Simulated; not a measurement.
Crystal: ZrTiN2.

```
CELL_PARAMETERS angstrom
3.15874 0.00000 0.00000
0.00000 3.15874 0.00000
0.00000 0.00000 4.45966
ATOMIC_POSITIONS crystal
Zr 0.00000 0.00000 0.00000
Ti 0.50000 0.50000 0.50000
N 0.50000 0.50000 0.00000
N 0.00000 0.00000 0.50000
```

The cell comes from a database or a generator and needn't be the stable form of this composition.

- Program: an electronic-structure code
- Task: relaxation of cell and atoms
- Functional: HSE06
- Potentials or basis: built-in PAW
- Cutoff: 420 eV (not typed: the program's choice for these potentials)
- k mesh: 6 × 6 × 4
- Occupations: fermi-dirac, width 0.05 eV
- Spin: no spin polarisation

At the start: volume 11.12 Å³/atom.

Question: How do energy, volume and symmetry change on relaxing?

Answer: It ends after 7 steps and the volume is 10.73 Å³/atom (-3.5 %); space group P4/mmm (No. 123, to 0.05 Å).

Step by step:
| step | energy change (eV) | largest force (eV/Å) | volume (Å³) |
| --- | --- | --- | --- |
| 1 | 0.0000 | 0.0000 | 44.50 |
| 2 | -0.0467 | 0.0000 | 42.47 |
| 3 | -0.0503 | 0.0000 | 42.97 |
| 4 | -0.0504 | 0.0000 | 42.95 |
| 5 | -0.0475 | 0.0000 | 42.95 |
| 6 | -0.0476 | 0.0000 | 42.93 |
| 7 | -0.0476 | 0.0000 | 42.93 |

Final structure:
```
Zr Ti N
1.0
     3.12191    0.00000    0.00000
     0.00000    3.12191    0.00000
     0.00000    0.00000    4.40482
Zr Ti N
1 1 2
Direct
  0.00000 0.00000 0.00000
  0.50000 0.50000 0.50000
  0.50000 0.50000 0.00000
  0.00000 0.00000 0.50000
```

Caveat: the plane-wave basis is chosen anew once the cell has moved, so the energies of steps on either side of that aren't comparable; the pressure holds a Pulay correction of +0.4 GPa for the finite cutoff; the PAW data sets come from PBE, with cores solved anew for the run's functional, which leaves a small shift of forces and pressure.

Cost: the HSE06 cell relaxation behind this (4 atoms in its input) took 2.3 min of wall time on one NVIDIA H100 GPU, with 2 threads of AMD EPYC 7R13 (Zen 3). The host was shared, and the program was a development build.
